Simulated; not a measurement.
**C: excitons and shallow donors from band masses and screening**

The calculation used DFT r2SCAN, scalar-relativistic, plane waves, PAW.

Plane waves to 500 eV, a k mesh through Γ of 12×12×6 on the computed 4-atom cell and Gaussian smearing (0.02 eV); no spin polarisation.

Relaxed cell: P6_3/mmc, a = 2.503 Å, b = 2.503 Å, c = 4.169 Å, α = 90.00°, β = 90.00°, γ = 120.00°, 4 atoms in the primitive cell.

The calculation gives a Kohn–Sham gap of 3.60 eV, an electron mass of 0.37 mₑ and a hole mass of 0.425 mₑ (harmonic means over x, y, z and over the bands degenerate at each edge), and ε∞ = 5.63 (independent particles, mean of the diagonal). Masses and screening differ among the axes, which the isotropic model averages.

**Question.** Estimate the binding energy and radius of a Wannier–Mott exciton and of a shallow donor, and say whether the hydrogenic model can hold.

**Answer.** The reduced mass is μ = mₙmₕ/(mₙ + mₕ) = 0.198 mₑ, with mₙ and mₕ the band masses. With E_b = 13.606 eV × μ/ε² and a = 0.529 Å × ε/μ (μ in mₑ) the exciton has E_b = 85 meV and a = 15.1 Å. For a donor μ is the electron mass: 159 meV and 8.1 Å. The exciton's radius is 6 times the shortest lattice vector (2.50 Å), so the continuum picture is reasonable. In a polar crystal the ions screen too, so a state bound more weakly than an optical phonon feels the larger static constant, which lowers the energy and widens the orbit. The other way, the small Kohn–Sham gap and the missing local fields make ε∞ too large and the masses tend to be too light, which underbinds. The edges lie at different points of the zone, so the exciton is indirect.

Run times: 4 of the runs behind this (inputs of 4 atoms) took 1.9 to 96 s of wall time each, on one thread of AMD EPYC 7R43 (Zen 3) or Intel Xeon Platinum 8488C (Sapphire Rapids). For example: r2SCAN single point, 39 s. Launch command: `dft run input.yaml --threads 1 --pin off --max-ram 2560MiB --backend cpu --events-out ev --progress --plain --runs-dir out`. The hosts were shared with other jobs. The program was a development build.
